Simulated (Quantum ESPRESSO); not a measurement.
CsI under changes of volume

One of the cells (59.551 Å³/atom); the others are scaled copies at fixed shape and fractional positions:

```
Cs I
1.0
     0.00000    3.90508    3.90508
     3.90508    0.00000    3.90508
     3.90508    3.90508    0.00000
Cs I
1 1
Direct
  0.00000 0.00000 0.00000
  0.50000 0.50000 0.50000
```

The cell comes from a database or a generator and needn't be the stable form of this composition.

| Item | Value |
| --- | --- |
| Program | Quantum ESPRESSO 7.5 |
| Functional | PBE |
| Potentials or basis | SSSP 1.3 efficiency PBE |
| Cutoff | 748 eV |
| Density cutoff | 5987 eV |
| k mesh | 6 × 6 × 6 |
| Occupations | fermi-dirac, width 0.05 eV |
| Spin | no spin polarisation |

```tsv
volume (Å³/atom)	energy over the lowest point (meV/atom)	pressure (GPa)	gap on the mesh (eV)
55.978	?	?	?
57.169	5.16	0.5	3.99
58.360	2.00	0.3	3.95
59.551	0.33	0.1	3.90
60.742	0.00	0.0	3.86
61.933	0.84	-0.2	3.82
63.124	2.72	-0.3	3.79
```

Task: What does the run at 55.978 Å³/atom give?

Result: Energy over the lowest point 10.01 meV/atom; pressure 0.8 GPa; gap on the mesh 4.04 eV.

Worked out: A Birch-Murnaghan fit of order 3 (a polynomial in V^(-2/3)) to the other rows has its minimum at 60.47 Å³/atom with B0 = V·E''(V) = 8.3 GPa and B' = 5.2. It gives 10.02 meV/atom at 55.978 Å³/atom, against the run's 10.01, and -dE/dV = 0.8 GPa, against 0.8. A straight line through the other rows of the gap, of slope -2.06 eV per unit of ln V (its deformation potential), extrapolates to 4.03 eV, against the run's 4.04.

Energies are extrapolated to zero smearing.

Caveats: spin-orbit coupling is left out, which moves the levels of the heavy elements.

Run times: 7 timed runs behind this (PBE single point; inputs of 2 atoms) took 75 s to 1.7 min of wall time each (median 77 s), on one thread of Arm Neoverse N1. Launch command: `OMP_NUM_THREADS=1 pw.x -in pw.in > pw.out`. The hosts were shared with other jobs, which can slow a run.
